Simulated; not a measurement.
MgAu3: what symmetry allows forces and stress to be

```
Mg Au
1.0
     4.02657    0.08213   -0.08213
     0.08213    4.02657    0.08213
    -0.08213    0.08213    4.02657
Mg Au
1 3
Direct
  0.99621 0.00379 0.99621
  0.45780 0.44469 0.99067
  0.55531 0.00933 0.45780
  0.99067 0.54220 0.55531
```

The calculation used DFT PBE, scalar-relativistic, plane waves, PAW.

Cutoff 420 eV; k points 9×9×9 on the computed 4-atom cell (Γ-centred); Gaussian smearing, width 0.10 eV; no spin polarisation.

This distorted cell has space group R3, with 3 operations.

Problem. Without a calculation: in which directions can each atom feel a force?

Solution. A force must be left unchanged by every operation that keeps its atom in place, so it lies in the space that those operations leave fixed. Atoms that the group maps onto each other feel forces of one size.
```json
{"atom": "Mg1", "site symmetry": "3.", "operations at the site": "3", "equivalent to atom": "1", "allowed force (Cartesian)": "along (0.58, -0.58, 0.58)"}
{"atom": "Au2", "site symmetry": "1", "operations at the site": "1", "equivalent to atom": "2", "allowed force (Cartesian)": "any direction"}
{"atom": "Au3", "site symmetry": "1", "operations at the site": "1", "equivalent to atom": "2", "allowed force (Cartesian)": "any direction"}
{"atom": "Au4", "site symmetry": "1", "operations at the site": "1", "equivalent to atom": "2", "allowed force (Cartesian)": "any direction"}
```

That leaves 4 independent force components of 12, tied by 1 condition that the forces sum to zero, so 3 remain. A relaxation in this cell that keeps the symmetry moves the atoms in these directions alone.

Problem. And the stress tensor?

Solution. It must be invariant under the point group, which leaves 2 independent components: xx = yy, xx = zz, yy = zz, yz = xy. Further linear relations between components hold in this frame.

Problem. Do the computed values obey this?

Solution. Yes. Forces (eV/Å):
```
Mg1  0.272 -0.272  0.272
Au2  1.212  1.824  0.339
Au3 -1.824 -0.339  1.212
Au4  0.339 -1.212 -1.824
```

Stress (GPa, compression positive, xx yy zz yz xz xy): 23.58 23.58 23.58 -7.20 7.20 -7.20. The program imposes the same operations on density, forces and stress, so this confirms the analysis and is no independent test of the calculation.

Spin–orbit coupling is left out, which can shift energies with elements as heavy as these.

Cost: the PBE single point behind this (4 atoms in its input) took 24 s of wall time on one thread (processor not recorded). The program was a development build.
